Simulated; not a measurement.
Runs of the program on YSe. It takes space group Fm-3m (No. 225, cubic). The conventional cell has a = 5.703 Å, b = 5.703 Å, c = 5.703 Å, α = 90.00°, β = 90.00°, γ = 90.00°. Y (site symmetry m-3m) is surrounded by 6 Se at 2.85 Å. Around Se (site symmetry m-3m) lie 6 Y at 2.85 Å.

```csv
share of exact exchange,gap on the mesh (eV),pressure (GPa)
0.15,none,2.2
0.4,none,0.9
0.25,none,(a)
0.3,none,(b)
0.1,none,2.5
```

Alike in all rows: task single point; level HSE06 form with a typed share of exact exchange; potentials or basis built-in PAW; no spin polarisation; cell as given; k mesh 4 × 4 × 4; cutoff (eV) 420; smearing fermi-dirac 0.05 eV; the mesh is coarse, so values aren't converged.

Estimate the missing entries.

(a) 1.6; (b) 1.4.

Caveats: all runs use coarse meshes; the PAW data sets come from PBE, with cores solved anew for the run's functional, which leaves a small shift of forces and pressure; the thresholds are loose for stress.

A k mesh can miss the band edges, and the runs leave out spin-orbit coupling on Se, Y.

A gap of «none» marks a metal or a gap under the smearing width.

Timing: 5 timed runs behind this (inputs of 2 atoms) took 5.5 to 6.3 s of wall time each (median 5.8 s), on 2 threads of Intel Xeon 6975P-C (Granite Rapids). The hosts were shared with other jobs. The program was a development build.
